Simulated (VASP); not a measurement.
Runs of VASP 6.6.1 on Ti. Symmetry: Fm-3m, No. 225, cubic system. Conventional cell: a = 4.060 Å, b = 4.060 Å, c = 4.060 Å, α = 90.00°, β = 90.00°, γ = 90.00°. Ti (site symmetry m-3m) is surrounded by 12 Ti at 2.87 Å. This isn't the form of Ti at room conditions, which is hcp.

```csv
task,cell,k mesh,cutoff (eV),gap on the mesh (eV),pressure (GPa)
single point,bulk in the cell of the (1 0 0) plane,12 × 12 × 17,520,none,-0.3
relaxation of cell and atoms,relaxed,18 × 18 × 18,600,none,0.0
single point,bulk in the cell of the (1 1 1) plane,12 × 12 × 15,520,none,-0.3
single point,"Fm-3m, 16.73 Å³/atom",8 × 8 × 8,520,none,(a)
single point,"Fm-3m, 16.68 Å³/atom",18 × 18 × 18,520,none,-0.3
single point,strained and moved within a subgroup,16 × 14 × 14,520,none,-11.1
single point,strained and moved within a subgroup,16 × 14 × 16,520,none,-12.3
single point,strained and moved within the space group,18 × 18 × 18,520,none,-5.3
```

Alike in all rows: level PBEsol; potentials or basis VASP PAW PBE potentials, release 64 (Ti_sv); no spin polarisation; smearing gaussian 0.1 eV.

Question: Fill in the values left out.

Answer: (a) -0.6.

Caveats: the PAW data sets were made with another functional, which shifts forces and pressure a little; the run breaks the cell's symmetry a little (some runs).

A gap of «none» marks a metal or a gap under the smearing width.

Wall-clock times: PBEsol single point (7 runs), 7.2 s to 2.9 min each; PBEsol cell relaxation, 3.5 min. They ran on one MPI rank of Intel Xeon 6975P-C (Granite Rapids) or Intel Xeon Platinum 8259CL (Skylake/Cascade Lake). Launch command: `mpirun -np 1 vasp_std > vasp.out`. This isn't a like-for-like benchmark. The hosts were shared with other jobs.
